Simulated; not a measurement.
**EuP: frozen-core PAW against all-electron methods**

```yaml
crystal:
  lattice:
    - [0.00000, 2.95807, 2.95807]
    - [2.95807, 0.00000, 2.95807]
    - [2.95807, 2.95807, 0.00000]
  atoms:
    - { symbol: Eu, position: [0.00000, 0.00000, 0.00000] }
    - { symbol: P, position: [0.50000, 0.50000, 0.50000] }
```

Atom numbers follow the list: Eu1, P2.

Structure from Materials Project entry mp-20300 (possibly hypothetical), not relaxed further.

Semilocal functionals without a Hubbard term describe localised f shells poorly; where the shell is localised, the real material differs.

Other magnetic orders may lie lower; this is the state that the run reached.

Spin–orbit coupling is left out, though it moves levels of the heavy atoms by tenths of an eV or more.

All numbers are computed: DFT, r2SCAN, PAW with the program's default frozen-core files, scalar-relativistic; DFT, r2SCAN, all-electron LAPW, scalar-relativistic.

For PAW: a Γ-centred 10×10×10 k mesh, Fermi–Dirac smearing of 0.05 eV, cutoff 500 eV, spin-polarised from start moments Eu1 7 μB; the PAW files were made with PBE, and the program remakes their frozen cores for this functional. LAPW targets a basis error of 0.25 meV/atom. The runs share mesh, smearing and spin set-up. Plane-wave (PAW) pressures include the program's estimate of the Pulay term.

Stress and pressure are positive in compression.

Levels count from the Fermi level.

```
                              quantity     PAW    LAPW
                        pressure (GPa)   -0.85   -0.74
               moment of the cell (μB)   6.194   6.198
highest filled spin-up level at Γ (eV)  -0.374  -0.379
  lowest empty spin-up level at Γ (eV)   1.629   1.627
highest filled spin-up level at X (eV)  -0.283  -0.283
  lowest empty spin-up level at X (eV)   0.750   0.748
highest filled spin-up level at W (eV)  -0.214  -0.225
  lowest empty spin-up level at W (eV)   4.161   4.174
```

PAW's pressure differs from the LAPW value by -0.12 GPa.

Of two timed runs behind this (inputs of 2 atoms), the shorter took 2.4 min of wall time and the longer 3 min, on one thread (processor not recorded). The program was a development build.
